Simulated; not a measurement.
# NbRh (Pmma): a series of runs

The runs below take NbRh through single point, with PBEsol.

Everything below comes from runs of the program. Logs are shortened: lines on timing, memory, paths and dates and some standing lists are left out, and cuts for length are marked.

**1. The crystal as given**

Symmetry: Pmma, No. 51, orthorhombic system. The conventional cell has a = 4.510 Å, b = 2.813 Å, c = 4.808 Å, α = 90.00°, β = 90.00°, γ = 90.00°. Rh (site symmetry mm2) is surrounded by 8 Nb at 2.74 to 2.83 Å and 4 Rh at 2.80 to 2.81 Å. Around Nb (site symmetry mm2) lie 8 Rh at 2.74 to 2.83 Å and 4 Nb at 2.81 to 2.85 Å.

**2. Single point, PBEsol, 14.33 Å³/atom (volume scaled by 0.94)**

Input file input.yaml:

```yaml
crystal:
  lattice:
    - [4.4179333503, 0.0, 0.0]
    - [0.0, 2.7555757238, 0.0]
    - [0.0, 0.0, 4.7098500107]
  atoms:
    - { symbol: Rh, position: [0.75, 0.5, 0.328] }
    - { symbol: Rh, position: [0.25, 0.5, 0.672] }
    - { symbol: Nb, position: [0.75, 0.0, 0.818] }
    - { symbol: Nb, position: [0.25, 0.0, 0.182] }
kpoints:
  mp_grid: { grid: [6, 9, 6] }
scf:
  occupations: { method: fermi_dirac, width: 0.05 }
hamiltonian:
  xc: pbesol
  pseudopotentials: { kind: all_electron, lapw: { basis_error: 0.001 } }
output:
  forces: true
  stress: true
  eigenvalues: true
```

Potentials or basis: all-electron LAPW, scalar-relativistic.

Run with:

```sh
dft run input.yaml --threads 2 --pin off --max-ram 8192MiB --backend cpu --events-out ev --progress --plain --runs-dir out
```

Log:

```text
Warning: RAYON_NUM_THREADS=2 ignored (pool sized by the plan → 2); use --threads N
LAPW: plane waves up to 8.350 Å⁻¹, error target 1.0e-3 eV per atom; small_component_spin mean_spin; Nb in spheres of 1.318 Å, 29 of its electrons in bands, Dirac shells []; Rh in spheres of 1.370 Å, 27 of its electrons in bands, Dirac shells [] (how accurate: hamiltonian.pseudopotentials.lapw.basis_error, Limitations)
Engine: dft, aarch64-unknown-linux-gnu
Pseudopotentials: kind: all_electron
Pseudopotential: Rh, LAPW, valence charge 27, lapw/all_electron/scalar/gaussian/Rh, Koelling and Harmon's equation, gaussian nucleus
Pseudopotential: Nb, LAPW, valence charge 29, lapw/all_electron/scalar/gaussian/Nb, Koelling and Harmon's equation, gaussian nucleus
Functional definition: PBEsol
  exchange = pbesol_x
  correlation = pbesol_c
Crystal: 4 atoms, lattice volume = 57.337 Å³
Basis set: ecut = 265.6607788395776 eV, 569 PW (Γ), exchange–correlation at level 2
Bands: 68, of which v1, the nominal top of the filled ones, is band 56 counted from 1 (55 counted from 0)
Symmetry: 8 space group operations
Space group: Pmma (ITA 51), of the structure as read, at distance tolerance 3.9e-5 Å
k-points: 80 of 324
Non-local potential: Rh, projectors of the file, none
Non-local potential: Nb, projectors of the file, none
Initial density: superposition of atomic densities (chi_scale 0.1, normalization cell, long waves kept (reshape's long-wave potential 0.00 eV rms))
Initial wavefunctions: plane waves of lowest kinetic energy (no species holds an atomic orbital)
Functional: x = pbesol(κ = 0.804, μ = 0.12345679012345678), c = pbesol(β = 0.046)
iter 1 solved again at ethr=8.42e-4 eV; its pass at ethr=1.00e-1 eV (dr2=9.43e-1 eV) is discarded
SCF iter   1: F=—  HF=-468027.398931 eV  |F-HF|=—  |Δ(HF+E_count)|=         —  Δρ=4.66e-2  dr2=9.44e-1  ethr=8.42e-4  ⟨swp⟩=2.2  Hψ=33842  notcnv=0
preconditioner: auto → Kerker (q_TF=auto, 3.050 Å⁻¹)  [metal: Δε(μ)=0.017 eV  Ē_g=16.248 eV  σ=0.050 eV  W_gap=0.08  n_scr=34 (ndim 8)  ℏωp=31.0 eV  f_vac=0.000  D(μ)=3.52/eV (n_scr^D=38)]
SCF iter   2: F=—  HF=-468026.225261 eV  |F-HF|=—  |Δ(HF+E_count)|=    1.17e0  Δρ=5.05e-2  dr2=3.06e0  ethr=8.42e-4  ⟨swp⟩=2.5  Hψ=17008  notcnv=0
SCF iter   3: F=—  HF=-468025.697707 eV  |F-HF|=—  |Δ(HF+E_count)|=   5.28e-1  Δρ=2.00e-2  dr2=3.13e-1  ethr=8.42e-4  ⟨swp⟩=2.3  Hψ=15573  notcnv=0
SCF iter   4: F=—  HF=-468025.510645 eV  |F-HF|=—  |Δ(HF+E_count)|=   1.87e-1  Δρ=1.20e-2  dr2=8.09e-2  ethr=2.80e-4  ⟨swp⟩=2.0  Hψ=14803  notcnv=0
SCF iter   5: F=—  HF=-468025.469644 eV  |F-HF|=—  |Δ(HF+E_count)|=         —  Δρ=4.37e-3  dr2=1.25e-2  ethr=7.23e-5  ⟨swp⟩=2.0  Hψ=15938  notcnv=0
the basis was enlarged: its passes take 829.1 KiB over the memory plan, 2 of 2 planned eigensolver slots
iter 6 solved again at ethr=6.77e-7 eV; its pass at ethr=1.12e-5 eV (dr2=7.58e-4 eV) is discarded
SCF iter   6: F=—  HF=-468025.463761 eV  |F-HF|=—  |Δ(HF+E_count)|=   5.88e-3  Δρ=1.08e-3  dr2=7.58e-4  ethr=6.77e-7  ⟨swp⟩=2.0  Hψ=27190  notcnv=0
SCF iter   7: F=—  HF=-468025.463806 eV  |F-HF|=—  |Δ(HF+E_count)|=   4.52e-5  Δρ=5.06e-4  dr2=3.42e-4  ethr=6.77e-7  ⟨swp⟩=2.0  Hψ=16074  notcnv=0
SCF iter   8: F=—  HF=-468025.463771 eV  |F-HF|=—  |Δ(HF+E_count)|=   3.52e-5  Δρ=2.55e-4  dr2=1.01e-4  ethr=3.05e-7  ⟨swp⟩=2.0  Hψ=16074  notcnv=0
SCF iter   9: F=—  HF=-468025.463751 eV  |F-HF|=—  |Δ(HF+E_count)|=   1.97e-5  Δρ=4.42e-5  dr2=2.43e-6  ethr=9.00e-8  ⟨swp⟩=2.0  Hψ=16074  notcnv=0
SCF iter  10: F=—  HF=-468025.463751 eV  |F-HF|=—  |Δ(HF+E_count)|=   7.41e-7  Δρ=1.85e-5  dr2=3.08e-7  ethr=2.17e-9  ⟨swp⟩=2.0  Hψ=16074  notcnv=0
SCF iter  11: F=-468025.463750 eV  HF=-468025.463750 eV  |F-HF|=9.35e-8  |Δ(HF+E_count)|=   3.90e-8  Δρ=6.63e-6  dr2=4.86e-8  ethr=2.75e-10  ⟨swp⟩=2.0  Hψ=16074  notcnv=0
SCF 1 converged in 11 iterations: F = -468025.463750 eV  dr2 = 4.86e-8
SCF converged after 11 iterations
Free energy (F): -468025.463750 eV
Harris-Foulkes:  -468025.463750 eV  (|F-HF|=9.35e-8)
Internal energy: -468025.427522 eV  (E = F + TS)
E sigma→0 (E₀):  -468025.445636 eV
Entropy (-TS):   -0.036228 eV (-9.057 meV/atom)
Fermi energy:    24.743355 eV
--- Per-component energies (eV) ---
  E_band       = -12662.485167
  E_kinetic    = 486052.476777
  E_xc         = -13802.305503
  E_electrostatic = -940275.598796  (all electrons and nuclei)
  E_smearing   = -0.036228  (= −TS)
  E_closure    = 0.000000  (closes the sum)
  E_atoms      = -467986.064708  (free atoms, spherical and without spin; not in F)
  Σ components = -468025.463750   (vs F -468025.463750, Δ=0.00e0)
  Basis errors (estimates in eV, not in F): energy 2.1e-4 per atom: plane waves 1.7e-4 (8.9e-5 summed), levels above the bands 4.4e-102, relativity 1.9e-8, radial functions 3.9e-5, core shells 1.3e-6; eigenvalues (radial functions only) 1.4e-6; not estimated: angular momenta, meshes, grids; target (lapw.basis_error) 1.0e-3; muffin-tin radii Nb 1.318 Å, Rh 1.370 Å
--- Forces (eV/Å), atoms counted from 1 ---
  atom   1  Rh     0.00000000     0.00000000    -0.72702636
  atom   2  Rh     0.00000000     0.00000000     0.72702636
  atom   3  Nb     0.00000000     0.00000000    -0.24233474
  atom   4  Nb     0.00000000     0.00000000     0.24233474
  max |Σ_I F_I| component: 0.00e0 eV/Å
--- Stress (GPa, compression-positive) ---
       18.881490       0.000000       0.000000
        0.000000      14.855656       0.000000
        0.000000       0.000000      24.221467
  P = ⅓ Tr σ = 19.3195 GPa (193.195 kbar)
--- Band table (eV; the first three rows and the last of 80) ---
  k-point 0: bands = ["-317.7268", "-317.7268", "-317.7250", "-317.7250", "-317.7177", "-317.7177", "-271.9876", "-271.9876", "-271.9825", "-271.9825", "-271.9696", "-271.9696", "-271.9588", "-271.9588", "-271.9499", "-271.9499", "-167.5853", "-167.5853", "-167.5834", "-167.5834", "-167.5833", "-167.5833", "-167.5818", "-167.5818", "-167.5710", "-167.5710", "-53.8250", "-53.7932", "-29.8624", "-29.7194", "-21.8690", "-21.8179", "-21.7141", "-21.6539", "-21.6048", "-21.5728", "-6.3174", "-6.1715", "-5.7805", "-5.6329", "-5.2973", "-5.1934", "17.3091", "19.0011", "19.0118", "19.3871", "19.7410", "22.0328", "22.1957", "22.2702", "22.9561", "22.9750", "23.0657", "23.3791", "24.0527", "24.6007", "24.6802", "25.0262", "26.3979", "28.0155", "28.4143", "28.7217", "29.2860", "29.4312", "30.4285", "32.3120", "35.6376", "36.4631"]
  k-point 1: bands = ["-317.7268", "-317.7268", "-317.7250", "-317.7250", "-317.7177", "-317.7177", "-271.9876", "-271.9876", "-271.9825", "-271.9825", "-271.9696", "-271.9696", "-271.9588", "-271.9588", "-271.9499", "-271.9499", "-167.5853", "-167.5853", "-167.5834", "-167.5834", "-167.5833", "-167.5833", "-167.5818", "-167.5818", "-167.5710", "-167.5710", "-53.8249", "-53.7933", "-29.8635", "-29.7204", "-21.8679", "-21.8142", "-21.7109", "-21.6549", "-21.6045", "-21.5730", "-6.3152", "-6.1727", "-5.8019", "-5.6363", "-5.2989", "-5.1937", "17.5824", "19.1123", "19.2098", "19.5813", "19.7848", "22.0556", "22.0912", "22.4317", "22.9046", "22.9421", "23.0979", "23.3017", "23.9367", "24.2386", "24.4740", "24.8504", "25.5997", "28.3571", "28.3717", "28.8568", "28.9281", "29.2022", "29.4911", "33.7949", "35.5587", "36.0592"]
  k-point 2: bands = ["-317.7268", "-317.7268", "-317.7250", "-317.7250", "-317.7177", "-317.7177", "-271.9876", "-271.9876", "-271.9825", "-271.9825", "-271.9696", "-271.9696", "-271.9588", "-271.9588", "-271.9499", "-271.9499", "-167.5853", "-167.5853", "-167.5834", "-167.5834", "-167.5833", "-167.5833", "-167.5818", "-167.5818", "-167.5710", "-167.5710", "-53.8247", "-53.7935", "-29.8658", "-29.7222", "-21.8658", "-21.8068", "-21.7046", "-21.6570", "-21.6038", "-21.5734", "-6.3108", "-6.1735", "-5.8462", "-5.6431", "-5.3021", "-5.1943", "18.3067", "19.3610", "19.6164", "19.8658", "20.1121", "21.6174", "22.2366", "22.3989", "22.8224", "22.8549", "23.1183", "23.3642", "23.3850", "23.7441", "24.1551", "24.4533", "25.0636", "27.2416", "27.5890", "28.0814", "28.3001", "29.5968", "30.9755", "34.5087", "34.9698", "36.3695"]
  k-point 79: bands = ["-317.7268", "-317.7268", "-317.7250", "-317.7250", "-317.7177", "-317.7177", "-271.9876", "-271.9876", "-271.9825", "-271.9825", "-271.9696", "-271.9696", "-271.9588", "-271.9588", "-271.9499", "-271.9499", "-167.5853", "-167.5853", "-167.5834", "-167.5834", "-167.5833", "-167.5833", "-167.5818", "-167.5818", "-167.5710", "-167.5710", "-53.7813", "-53.7813", "-29.6344", "-29.6344", "-21.8997", "-21.8997", "-21.8213", "-21.8213", "-21.6361", "-21.6361", "-6.4680", "-6.4680", "-6.1429", "-6.1429", "-5.5282", "-5.5282", "19.0734", "19.0734", "19.1890", "19.1890", "20.6034", "20.6034", "20.6462", "20.6462", "23.5858", "23.5858", "25.1259", "25.1259", "25.5639", "25.5639", "26.6616", "26.6616", "27.2456", "27.2456", "28.8421", "28.8421", "29.1991", "29.1991", "30.3559", "30.3559", "36.0671", "36.0671"]
```

Wall time 56 s (2 threads of Arm Neoverse V1, shared host); peak memory 0.93 GiB.

Results:

* Free energy: -468025.4638 eV
* Pressure: 19.3 GPa
* Largest force: 0.727 eV/Å
* Band gap on the k mesh: none (metal or under the smearing width)

**3. Single point, PBEsol, 14.64 Å³/atom (volume scaled by 0.96)**

input.yaml: that of step 2 with these lines changed.

```diff
@@ -2,5 +2,5 @@
   lattice:
-    - [4.4179333503, 0.0, 0.0]
-    - [0.0, 2.7555757238, 0.0]
-    - [0.0, 0.0, 4.7098500107]
+    - [4.4490465821, 0.0, 0.0]
+    - [0.0, 2.774981826, 0.0]
+    - [0.0, 0.0, 4.7430190614]
   atoms:
```

Potentials or basis: all-electron LAPW, scalar-relativistic.

Run with:

```sh
dft run input.yaml --threads 2 --pin off --max-ram 8192MiB --backend cpu --events-out ev --progress --plain --runs-dir out
```

Wall time 55 s (2 threads of Arm Neoverse V1, shared host); peak memory 0.93 GiB.

It converged, with:

```
Free energy            : -468025.5855 eV
Pressure               : 12.8 GPa
Largest force          : 0.702 eV/Å
Band gap on the k mesh : none (metal or under the smearing width)
```

**4. Single point, PBEsol, 14.94 Å³/atom (volume scaled by 0.98)**

input.yaml: that of step 3 with these lines changed.

```diff
@@ -2,5 +2,5 @@
   lattice:
-    - [4.4490465821, 0.0, 0.0]
-    - [0.0, 2.774981826, 0.0]
-    - [0.0, 0.0, 4.7430190614]
+    - [4.4797306316, 0.0, 0.0]
+    - [0.0, 2.7941202365, 0.0]
+    - [0.0, 0.0, 4.7757305713]
   atoms:
```

Run with:

```sh
dft run input.yaml --threads 2 --pin off --max-ram 8192MiB --backend cpu --events-out ev --progress --plain --runs-dir out
```

Run time: 56 s. Hardware: 2 threads of Arm Neoverse V1, shared host; peak memory 0.93 GiB.

Results (log left out):

```yaml
Free_energy: -468025.6602 eV
Pressure: 6.9 GPa
Largest_force: 0.679 eV/Å
Band_gap_on_the_k_mesh: none (metal or under the smearing width)
```

**5. Single point, PBEsol, 15.25 Å³/atom**

input.yaml: that of step 4 with these lines changed.

```diff
@@ -2,5 +2,5 @@
   lattice:
-    - [4.4797306316, 0.0, 0.0]
-    - [0.0, 2.7941202365, 0.0]
-    - [0.0, 0.0, 4.7757305713]
+    - [4.51, 0.0, 0.0]
+    - [0.0, 2.813, 0.0]
+    - [0.0, 0.0, 4.808]
   atoms:
```

Run with:

```sh
dft run input.yaml --threads 2 --pin off --max-ram 8192MiB --backend cpu --events-out ev --progress --plain --runs-dir out
```

It took 59 s on 2 threads of Arm Neoverse V1, shared host; peak memory 0.93 GiB.

Results (log left out):

```
Free energy            : -468025.6925 eV
Pressure               : 1.7 GPa
Largest force          : 0.658 eV/Å
Band gap on the k mesh : none (metal or under the smearing width)
```

**6. Single point, PBEsol, 15.55 Å³/atom (volume scaled by 1.02)**

input.yaml: that of step 5 with these lines changed.

```diff
@@ -2,5 +2,5 @@
   lattice:
-    - [4.51, 0.0, 0.0]
-    - [0.0, 2.813, 0.0]
-    - [0.0, 0.0, 4.808]
+    - [4.5398684201, 0.0, 0.0]
+    - [0.0, 2.831629682, 0.0]
+    - [0.0, 0.0, 4.8398419876]
   atoms:
```

Potentials or basis: all-electron LAPW, scalar-relativistic.

Run with:

```sh
dft run input.yaml --threads 2 --pin off --max-ram 8192MiB --backend cpu --events-out ev --progress --plain --runs-dir out
```

Wall time 59 s (2 threads of Arm Neoverse V1, shared host); peak memory 0.93 GiB.

The run converged. Its results:

| Property | Result |
| --- | --- |
| Free energy | -468025.6867 eV |
| Pressure | -3.1 GPa |
| Largest force | 0.639 eV/Å |
| Band gap on the k mesh | none (metal or under the smearing width) |

**7. Single point, PBEsol, 15.86 Å³/atom (volume scaled by 1.04)**

input.yaml: that of step 6 with these lines changed.

```diff
@@ -2,5 +2,5 @@
   lattice:
-    - [4.5398684201, 0.0, 0.0]
-    - [0.0, 2.831629682, 0.0]
-    - [0.0, 0.0, 4.8398419876]
+    - [4.5693489112, 0.0, 0.0]
+    - [0.0, 2.8500174029, 0.0]
+    - [0.0, 0.0, 4.8712704136]
   atoms:
```

Run with:

```sh
dft run input.yaml --threads 2 --pin off --max-ram 8192MiB --backend cpu --events-out ev --progress --plain --runs-dir out
```

Wall time 60 s (2 threads of Arm Neoverse V1, shared host); peak memory 0.92 GiB.

It converged, with:

```yaml
Free_energy: -468025.6468 eV
Pressure: -7.3 GPa
Largest_force: 0.621 eV/Å
Band_gap_on_the_k_mesh: none (metal or under the smearing width)
```

**8. Single point, PBEsol, 16.16 Å³/atom (volume scaled by 1.06)**

input.yaml: that of step 7 with these lines changed.

```diff
@@ -2,5 +2,5 @@
   lattice:
-    - [4.5693489112, 0.0, 0.0]
-    - [0.0, 2.8500174029, 0.0]
-    - [0.0, 0.0, 4.8712704136]
+    - [4.5984538291, 0.0, 0.0]
+    - [0.0, 2.8681708695, 0.0]
+    - [0.0, 0.0, 4.9022984502]
   atoms:
```

Run with:

```sh
dft run input.yaml --threads 2 --pin off --max-ram 8192MiB --backend cpu --events-out ev --progress --plain --runs-dir out
```

Run time: 58 s. Hardware: 2 threads of Arm Neoverse V1, shared host; peak memory 0.92 GiB.

The run converged. Its results:

* Free energy: -468025.5764 eV
* Pressure: -11.1 GPa
* Largest force: 0.605 eV/Å
* Band gap on the k mesh: none (metal or under the smearing width)

**9. For comparison**

An earlier run on the cell as given: functional PBEsol; potentials or basis all-electron LAPW, scalar-relativistic; cutoff 254 eV (chosen from the basis error); basis error allowed 0.001 eV/atom; k mesh 6 × 9 × 6; occupations fermi-dirac, width 0.05 eV; no spin polarisation.

- Pressure: 1.7 GPa
- Largest force: 0.658 eV/Å
- Band gap on the k mesh: none (metal or under the smearing width)
